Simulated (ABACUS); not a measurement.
Runs of ABACUS 3.10.1 on TaRu. The structure is tetragonal, space group P4/mmm (No. 123). The conventional cell has a = 3.053 Å, b = 3.053 Å, c = 3.389 Å, α = 90.00°, β = 90.00°, γ = 90.00°. Ta (site symmetry 4/mmm) has 8 Ru at 2.74 Å and 4 Ta at 3.05 Å as nearest neighbours. Ru (site symmetry 4/mmm) has 8 Ta at 2.74 Å and 4 Ru at 3.05 Å as nearest neighbours. 

```csv
task,potentials or basis,cell,cutoff (eV),SCF threshold on the density,eigensolver,gap on the mesh (eV),pressure (GPa),largest force (eV/Å)
single point,"PseudoDojo NC SR 0.4.1 PBE standard, DZP LCAO (the cutoffs set its grid)","atoms moved at random, drawn with an rms of 0.05 Å",1361,1e-07,genelpa,none,4.4,0.35
single point,"PseudoDojo NC SR 0.4.1 PBE standard, plane waves",as given,1143,1e-08,dav,none,3.4,-
single point,"PseudoDojo NC SR 0.4.1 PBE standard, plane waves","atoms moved at random, drawn with an rms of 0.05 Å",1143,1e-08,dav,none,3.7,0.33
single point,"PseudoDojo NC SR 0.4.1 PBE standard, DZP LCAO (the cutoffs set its grid)",as given,1361,1e-07,genelpa,none,(a),-
```

Alike in all rows: level PBE; no spin polarisation; k mesh 9 × 9 × 8; smearing fermi-dirac 0.05 eV.

Estimate the missing entries.

(a) 4.1.

Caveats: the atomic orbitals were generated for these runs and aren't a published set (some runs); the basis of atomic orbitals isn't converged, which shifts pressures, moduli and gaps (some runs).

A k mesh can miss the band edges, and the runs leave out spin-orbit coupling on Ru, Ta.

A gap of «none» marks a metal or a gap under the smearing width.

Run times: 4 timed runs behind this (PBE single point; inputs of 2 atoms) took 7.2 to 56 s of wall time each, on 4 MPI ranks of Intel Xeon 6975P-C (Granite Rapids) or Intel Xeon Platinum 8488C (Sapphire Rapids). Launch command: `OMP_NUM_THREADS=1 mpirun -np 4 abacus > log`. The hosts were shared, so the times are rough.
